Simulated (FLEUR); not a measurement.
# TaO3 (Pm-3m) in FLEUR: further runs

Runs on TaO3. Level: LDA. Tasks: band structure, equation of state.

All numbers are computed with FLEUR MaX-R8.1 (later development tree); they aren't measurements. Logs are shortened: lines on timing, memory, paths and dates and some standing lists are left out, and cuts for length are marked.

**1. The crystal as given**

Symmetry: Pm-3m, No. 221, cubic system. The conventional cell has a = 3.960 Å, b = 3.960 Å, c = 3.960 Å, α = 90.00°, β = 90.00°, γ = 90.00°. Ta (site symmetry m-3m) has 6 O at 1.98 Å as nearest neighbours. O (site symmetry 4/mmm) is surrounded by 2 Ta at 1.98 Å.

The cell comes from a database or a generator and needn't be the stable form of this composition.

**2. Band structure, LDA**

The input, inp.xml:

```xml
<?xml version="1.0" encoding="UTF-8" standalone="no"?>
<fleurInput fleurInputVersion="0.39">
   <comment>
      TaO3                                                                                                
   </comment>
   <calculationSetup>
      <cutoffs Kmax="5.41" Gmax="16.8" GmaxXC="16.8" numbands="0"/>
      <scfLoop itmax="60" minDistance="0.00001" maxIterBroyd="15" imix="Anderson" alpha="0.05" precondParam="0.0" spinf="2.0" sdNocoIR="T"/>
      <coreElectrons ctail="T" frcor="F" kcrel="0" coretail_lmax="0"/>
      <xcFunctional name="vwn" relativisticCorrections="F"/>
      <magnetism jspins="1"/>
      <soc l_soc="F" theta="0.0" phi="0.0" spav="F"/>
      <expertModes spex="0" secvar="F"/>
      <geometryOptimization l_f="F" forcealpha="1.0" forcemix="BFGS" epsdisp="0.00001" epsforce="0.00001"/>
      <ldaU l_linMix="F" mixParam="0.05" spinf="1.0"/>
   </calculationSetup>
   <cell>
      <bzIntegration valenceElectrons="45.0" mode="hist" fermiSmearingEnergy="0.00183747">
         <kPointListSelection listName="default-1"/>
         <!-- k-points included here -->
         <xi:include xmlns:xi="http://www.w3.org/2001/XInclude" href="kpts.xml"> </xi:include>
      </bzIntegration>
      <!-- symmetry operations included here -->
      <xi:include xmlns:xi="http://www.w3.org/2001/XInclude" href="sym.xml"> </xi:include>
      <bulkLattice scale="1.0">
[... 31 lines left out ...]
         </electronConfig>
         <energyParameters s="2" p="2" d="3" f="4"/>
         <lo type="SCLO" l="0" n="2" eDeriv="2"/>
         <lo type="SCLO" l="1" n="2" eDeriv="2"/>
         <lo type="SCLO" l="2" n="3" eDeriv="2"/>
      </species>
   </atomSpecies>
   <atomGroups>
      <atomGroup species="Tantalum (Ta)">
         <relPos label="                   1">1.000/2.000 1.000/2.000 1.000/2.000</relPos>
         <force calculate="T" relaxXYZ="TTT"/>
      </atomGroup>
      <atomGroup species="Oxygen (O)">
         <relPos label="                   2">1.000/2.000 .0000000000 1.000/2.000</relPos>
         <relPos label="                   3">1.000/2.000 1.000/2.000 .0000000000</relPos>
         <relPos label="                   4">.0000000000 1.000/2.000 1.000/2.000</relPos>
         <force calculate="T" relaxXYZ="TTT"/>
      </atomGroup>
   </atomGroups>
   <output dos="F" band="F" slice="F">
      <checks vchk="F" cdinf="F"/>
      <bandDOS minEnergy="-.5*Htr" maxEnergy="0.5*Htr" sigma="0.015" storeEVData="T"/>
      <vacuumDOS vacdos="F" integ="F" star="F" nstars="0" locx1="0.0" locy1="0.0" locx2="0.0" locy2="0.0" nstm="0" tworkf="0.0"/>
      <unfoldingBand unfoldBand="F" supercellX="1" supercellY="1" supercellZ="1"/>
      <plotting iplot="0" polar="F">
         <plot TwoD="T" vec1="  1.0  0.0  0.0" vec2="  0.0  1.0  0.0" vec3="  0.0  0.0  1.0" zero="  0.0  0.0  0.0" file="plot"/>
      </plotting>
      <chargeDensitySlicing numkpt="0" minEigenval="0.0" maxEigenval="0.0" nnne="0" pallst="F"/>
      <specialOutput eonly="F"/>
      <moessbauerParams electricFieldGradient="T" isomerShift="T" coreHyperfine="T" valenceHyperfine="T"/>
      <magneticCircularDichroism mcd="F" energyLo="-10.0" energyUp="0.0"/>
   </output>
  <!-- We include the file relax.xml here to enable relaxations (see documentation) -->
  <xi:include xmlns:xi="http://www.w3.org/2001/XInclude" href="relax.xml"> <xi:fallback/> </xi:include>
</fleurInput>
```

The input, crystal.txt:

```
TaO3
&input cartesian=F /
3.9603443700  0.0000000000  0.0000000000
0.0000000000  3.9603443700  0.0000000000
0.0000000000  0.0000000000  3.9603443700
1.8897261246
1.0 1.0 1.0

4
73 0.5000000000  0.5000000000  0.5000000000
8 0.5000000000  0.0000000000  0.5000000000
8 0.5000000000  0.5000000000  0.0000000000
8 0.0000000000  0.5000000000  0.5000000000

&kpt div1=7 div2=7 div3=7 gamma=T /
```

The input, inp.xml (bands):

```
<?xml version="1.0" encoding="UTF-8" standalone="no"?>
<fleurInput fleurInputVersion="0.39">
   <comment>
      TaO3                                                                                                
   </comment>
   <calculationSetup>
      <cutoffs Kmax="5.41" Gmax="16.8" GmaxXC="16.8" numbands="0"/>
      <scfLoop itmax="60" minDistance="0.00001" maxIterBroyd="15" imix="Anderson" alpha="0.05" precondParam="0.0" spinf="2.0" sdNocoIR="T"/>
      <coreElectrons ctail="T" frcor="F" kcrel="0" coretail_lmax="0"/>
      <xcFunctional name="vwn" relativisticCorrections="F"/>
      <magnetism jspins="1"/>
      <soc l_soc="F" theta="0.0" phi="0.0" spav="F"/>
      <expertModes spex="0" secvar="F"/>
      <geometryOptimization l_f="F" forcealpha="1.0" forcemix="BFGS" epsdisp="0.00001" epsforce="0.00001"/>
      <ldaU l_linMix="F" mixParam="0.05" spinf="1.0"/>
   </calculationSetup>
   <cell>
      <bzIntegration valenceElectrons="45.0" mode="hist" fermiSmearingEnergy="0.00183747">
         <kPointListSelection listName="path-1"/>
         <!-- k-points included here -->
         <xi:include xmlns:xi="http://www.w3.org/2001/XInclude" href="kpts.xml"> </xi:include>
      </bzIntegration>
      <!-- symmetry operations included here -->
      <xi:include xmlns:xi="http://www.w3.org/2001/XInclude" href="sym.xml"> </xi:include>
      <bulkLattice scale="1.0">
[... 31 lines left out ...]
         </electronConfig>
         <energyParameters s="2" p="2" d="3" f="4"/>
         <lo type="SCLO" l="0" n="2" eDeriv="2"/>
         <lo type="SCLO" l="1" n="2" eDeriv="2"/>
         <lo type="SCLO" l="2" n="3" eDeriv="2"/>
      </species>
   </atomSpecies>
   <atomGroups>
      <atomGroup species="Tantalum (Ta)">
         <relPos label="                   1">1.000/2.000 1.000/2.000 1.000/2.000</relPos>
         <force calculate="T" relaxXYZ="TTT"/>
      </atomGroup>
      <atomGroup species="Oxygen (O)">
         <relPos label="                   2">1.000/2.000 .0000000000 1.000/2.000</relPos>
         <relPos label="                   3">1.000/2.000 1.000/2.000 .0000000000</relPos>
         <relPos label="                   4">.0000000000 1.000/2.000 1.000/2.000</relPos>
         <force calculate="T" relaxXYZ="TTT"/>
      </atomGroup>
   </atomGroups>
   <output dos="F" band="T" slice="F">
      <checks vchk="F" cdinf="F"/>
      <bandDOS minEnergy="-.5*Htr" maxEnergy="0.5*Htr" sigma="0.015" storeEVData="T"/>
      <vacuumDOS vacdos="F" integ="F" star="F" nstars="0" locx1="0.0" locy1="0.0" locx2="0.0" locy2="0.0" nstm="0" tworkf="0.0"/>
      <unfoldingBand unfoldBand="F" supercellX="1" supercellY="1" supercellZ="1"/>
      <plotting iplot="0" polar="F">
         <plot TwoD="T" vec1="  1.0  0.0  0.0" vec2="  0.0  1.0  0.0" vec3="  0.0  0.0  1.0" zero="  0.0  0.0  0.0" file="plot"/>
      </plotting>
      <chargeDensitySlicing numkpt="0" minEigenval="0.0" maxEigenval="0.0" nnne="0" pallst="F"/>
      <specialOutput eonly="F"/>
      <moessbauerParams electricFieldGradient="T" isomerShift="T" coreHyperfine="T" valenceHyperfine="T"/>
      <magneticCircularDichroism mcd="F" energyLo="-10.0" energyUp="0.0"/>
   </output>
  <!-- We include the file relax.xml here to enable relaxations (see documentation) -->
  <xi:include xmlns:xi="http://www.w3.org/2001/XInclude" href="relax.xml"> <xi:fallback/> </xi:include>
</fleurInput>
```

Potentials or basis: all-electron, FLAPW.

Launch:

```console
$ inpgen -f crystal.txt -profile fastHighL
$ # inp.xml edited to the form shown
$ fleur_MPI
$ fleur_MPI   # second run, on inp.xml (bands)
```

What it wrote:

```text
Welcome to FLEUR        (www.flapw.de)
      MaX-Release 8.1          (www.max-centre.eu)

 ========== k-point set info ==========
 Selected k-point list: default-1
 k-point list type: mesh
 7 x 7 x 7
 Number of k points: 20

 ------------Calculation Setup---------------------------
 Number of MPI-tasks      :            1
 Number of PE/node        :            1
 Number of OMP-threads    :            1
 Most efficient MPI parallelization for:
           1           2           4           5          10          20
 Additional eigenvalue parallelization possible
 Number of basis functions:         1253
 Approximate size of matrices (H+S) per k-point:         0.023 GB
 --------------------------------------------------------
 Iteration:     1   Distance:      24.15392740 me/bohr^3
 Iteration:     2   Distance:      20.60070916 me/bohr^3
 Iteration:     3   Distance:       7.93704389 me/bohr^3
 Iteration:     4   Distance:       8.26976576 me/bohr^3
 Iteration:     5   Distance:       3.14468617 me/bohr^3
 Iteration:     6   Distance:       0.76379119 me/bohr^3
 Iteration:     7   Distance:       0.36992536 me/bohr^3
 Iteration:     8   Distance:       0.06109106 me/bohr^3
 Iteration:     9   Distance:       0.09380654 me/bohr^3
 Iteration:    10   Distance:       0.02202287 me/bohr^3
 Iteration:    11   Distance:       0.00210125 me/bohr^3
 Iteration:    12   Distance:       0.00093743 me/bohr^3
 Iteration:    13   Distance:       0.00009676 me/bohr^3
 Iteration:    14   Distance:       0.00011842 me/bohr^3
 Iteration:    15   Distance:       0.00001375 me/bohr^3
 Iteration:    16   Distance:       0.00001132 me/bohr^3
 Iteration:    17   Distance:       0.00000484 me/bohr^3

 ********************************************************************
 Run finished successfully
 Stop message:
   all done
 ********************************************************************
```

Wall time 4.9 min (1 thread of Arm Neoverse V1, shared host); peak memory 0.11 GiB.

What came out:

```yaml
Free_energy: -431068.5903 eV
Band_gap_along_the_path: none (metal or under the smearing width)
Valence_electrons_inside_the_program's_atomic_spheres: Ta 23.54; O 4.20 (radii Ta 2.14, O 1.33 bohr)
```

Levels at the corners of the path, in eV from the Fermi level:
| point | band 19 | band 20 | band 21 | band 22 | band 23 | band 24 | band 25 | band 26 | band 27 | band 28 |
| --- | --- | --- | --- | --- | --- | --- | --- | --- | --- | --- |
| Γ | -0.60 | -0.60 | -0.40 | -0.40 | -0.40 | 2.91 | 2.91 | 2.91 | 6.63 | 7.46 |
| X | -1.75 | -1.70 | -0.85 | -0.45 | -0.45 | 2.98 | 5.56 | 5.56 | 7.48 | 9.02 |
| M | -2.19 | -1.31 | -1.23 | -1.23 | 0.35 | 5.60 | 5.60 | 7.02 | 8.52 | 10.54 |
| Γ | -0.60 | -0.60 | -0.40 | -0.40 | -0.40 | 2.91 | 2.91 | 2.91 | 6.63 | 7.46 |
| R | -3.92 | -3.92 | 0.36 | 0.36 | 0.36 | 7.05 | 7.05 | 7.05 | 9.26 | 13.32 |
| X | -1.75 | -1.70 | -0.85 | -0.45 | -0.45 | 2.98 | 5.56 | 5.56 | 7.48 | 9.02 |
| M | -2.19 | -1.31 | -1.23 | -1.23 | 0.35 | 5.60 | 5.60 | 7.02 | 8.52 | 10.54 |
| R | -3.92 | -3.92 | 0.36 | 0.36 | 0.36 | 7.05 | 7.05 | 7.05 | 9.26 | 13.32 |

Core levels (eV from the Fermi level):
```csv
atom,levels
1 Ta,"1s1/2 -67216.6, 2s1/2 -11537.3, 2p1/2 -11028.7, 2p3/2 -9759.8, 3s1/2 -2637.6, 3p1/2 -2411.3, 3p3/2 -2138.2, 4s1/2 -532.2, 3d3/2 -1755.0, 3d5/2 -1695.5, 4p1/2 -438.9, 4p3/2 -375.8, 4d3/2 -222.4, 4d5/2 -210.8"
2 O,1s1/2 -500.3
3 O,1s1/2 -500.3
4 O,1s1/2 -500.3
```

Caveat: spin-orbit coupling is left out, which moves the levels of the heavy elements; an odd number of electrons without spin polarisation forces a metal; a magnetic or distorted state may lie lower.

**3. Equation of state, LDA, 14.60 Å³/atom (volume scaled by 0.94)**

Changes to inp.xml since step 2:

```diff
@@ -6,3 +6,3 @@
    <calculationSetup>
-      <cutoffs Kmax="5.41" Gmax="16.8" GmaxXC="16.8" numbands="0"/>
+      <cutoffs Kmax="5.58" Gmax="17.3" GmaxXC="17.3" numbands="0"/>
       <scfLoop itmax="60" minDistance="0.00001" maxIterBroyd="15" imix="Anderson" alpha="0.05" precondParam="0.0" spinf="2.0" sdNocoIR="T"/>
@@ -24,3 +24,3 @@
       <xi:include xmlns:xi="http://www.w3.org/2001/XInclude" href="sym.xml"> </xi:include>
-      <bulkLattice scale="1.0">
+      <bulkLattice scale="0.9795861087">
          <bravaisMatrix>
@@ -34,3 +34,3 @@
       <species name="Tantalum (Ta)" element="Ta" atomicNumber="73">
-         <mtSphere radius="2.14" gridPoints="707" logIncrement="0.019"/>
+         <mtSphere radius="2.08" gridPoints="707" logIncrement="0.019"/>
          <atomicCutoffs lmax="9" lnonsphr="9"/>
@@ -49,3 +49,3 @@
       <species name="Oxygen (O)" element="O" atomicNumber="8">
-         <mtSphere radius="1.33" gridPoints="441" logIncrement="0.024"/>
+         <mtSphere radius="1.29" gridPoints="441" logIncrement="0.024"/>
          <atomicCutoffs lmax="8" lnonsphr="8"/>
```

Potentials or basis: all-electron, FLAPW.

Launch:

```console
$ inpgen -f crystal.txt -profile fastHighL
$ # inp.xml edited to the form shown
$ fleur_MPI
```

Run time: 4.5 min. Hardware: 1 thread of Arm Neoverse V1, shared host; peak memory 0.12 GiB.

Results (log left out):

* Free energy: -431068.6748 eV
* Band gap on the k mesh: none (metal or under the smearing width)
* Valence electrons inside the program's atomic spheres: Ta 23.40; O 4.07 (radii Ta 2.08, O 1.29 bohr)

Caveat: an odd number of electrons without spin polarisation forces a metal; a magnetic or distorted state may lie lower.

**4. Equation of state, LDA, 14.91 Å³/atom (volume scaled by 0.96)**

Changes to inp.xml since step 3:

```diff
@@ -24,3 +24,3 @@
       <xi:include xmlns:xi="http://www.w3.org/2001/XInclude" href="sym.xml"> </xi:include>
-      <bulkLattice scale="0.9795861087">
+      <bulkLattice scale="0.9864848297">
          <bravaisMatrix>
```

Launch:

```console
$ inpgen -f crystal.txt -profile fastHighL
$ # inp.xml edited to the form shown
$ fleur_MPI
```

Wall time 4.6 min (1 thread of Arm Neoverse V1, shared host); peak memory 0.12 GiB.

Results (log left out):

| Property | Result |
| --- | --- |
| Free energy | -431068.6787 eV |
| Band gap on the k mesh | none (metal or under the smearing width) |
| Valence electrons inside the program's atomic spheres | Ta 23.37; O 4.06 (radii Ta 2.08, O 1.29 bohr) |

Caveat: an odd number of electrons without spin polarisation forces a metal; a magnetic or distorted state may lie lower.

**5. Equation of state, LDA, 15.53 Å³/atom**

Changes to inp.xml since step 4:

```diff
@@ -24,3 +24,3 @@
       <xi:include xmlns:xi="http://www.w3.org/2001/XInclude" href="sym.xml"> </xi:include>
-      <bulkLattice scale="0.9864848297">
+      <bulkLattice scale="1.0000000000">
          <bravaisMatrix>
```

Launch:

```console
$ inpgen -f crystal.txt -profile fastHighL
$ # inp.xml edited to the form shown
$ fleur_MPI
```

It took 5.2 min on 1 thread of Arm Neoverse V1, shared host; peak memory 0.13 GiB.

Results (log left out):

```yaml
Free_energy: -431068.5907 eV
Band_gap_on_the_k_mesh: none (metal or under the smearing width)
Valence_electrons_inside_the_program's_atomic_spheres: Ta 23.31; O 4.04 (radii Ta 2.08, O 1.29 bohr)
```

Caveat: an odd number of electrons without spin polarisation forces a metal; a magnetic or distorted state may lie lower.

**6. Equation of state, LDA, 16.15 Å³/atom (volume scaled by 1.04)**

Changes to inp.xml since step 5:

```diff
@@ -24,3 +24,3 @@
       <xi:include xmlns:xi="http://www.w3.org/2001/XInclude" href="sym.xml"> </xi:include>
-      <bulkLattice scale="1.0000000000">
+      <bulkLattice scale="1.0131594038">
          <bravaisMatrix>
```

Potentials or basis: all-electron, FLAPW.

Launch:

```console
$ inpgen -f crystal.txt -profile fastHighL
$ # inp.xml edited to the form shown
$ fleur_MPI
```

It took 5 min on 1 thread of Arm Neoverse V1, shared host; peak memory 0.13 GiB.

The run converged. Its results:

| Property | Result |
| --- | --- |
| Free energy | -431068.3990 eV |
| Band gap on the k mesh | none (metal or under the smearing width) |
| Valence electrons inside the program's atomic spheres | Ta 23.26; O 4.03 (radii Ta 2.08, O 1.29 bohr) |

Caveat: an odd number of electrons without spin polarisation forces a metal; a magnetic or distorted state may lie lower.

**7. Equation of state, LDA, 16.46 Å³/atom (volume scaled by 1.06)**

Changes to inp.xml since step 6:

```diff
@@ -24,3 +24,3 @@
       <xi:include xmlns:xi="http://www.w3.org/2001/XInclude" href="sym.xml"> </xi:include>
-      <bulkLattice scale="1.0131594038">
+      <bulkLattice scale="1.0196128224">
          <bravaisMatrix>
```

Launch:

```console
$ inpgen -f crystal.txt -profile fastHighL
$ # inp.xml edited to the form shown
$ fleur_MPI
```

It took 5.3 min on 1 thread of Arm Neoverse V1, shared host; peak memory 0.14 GiB.

The run converged. Its results:

```
Free energy                                           : -431068.2712 eV
Band gap on the k mesh                                : none (metal or under the smearing width)
Valence electrons inside the program's atomic spheres : Ta 23.24; O 4.02 (radii Ta 2.08, O 1.29 bohr)
```

Caveat: an odd number of electrons without spin polarisation forces a metal; a magnetic or distorted state may lie lower.

**8. Equation of state, LDA**

No new run: the results of the series are fitted here.

What came out:

| Quantity | Value |
| --- | --- |
| Equilibrium volume | 14.78 Å³/atom |
| Bulk modulus | 213 GPa |
| Pressure derivative of the bulk modulus | 4.8 (rough: it moves with the points fitted) |

Energy against volume, from the lowest point:
```tsv
volume (Å³/atom)	energy (meV/atom)
14.597	0.98
14.908	0.00
15.529	22.00
16.150	69.92
16.461	101.88
```

Spin-orbit coupling is left out, which matters for the levels of Ta.
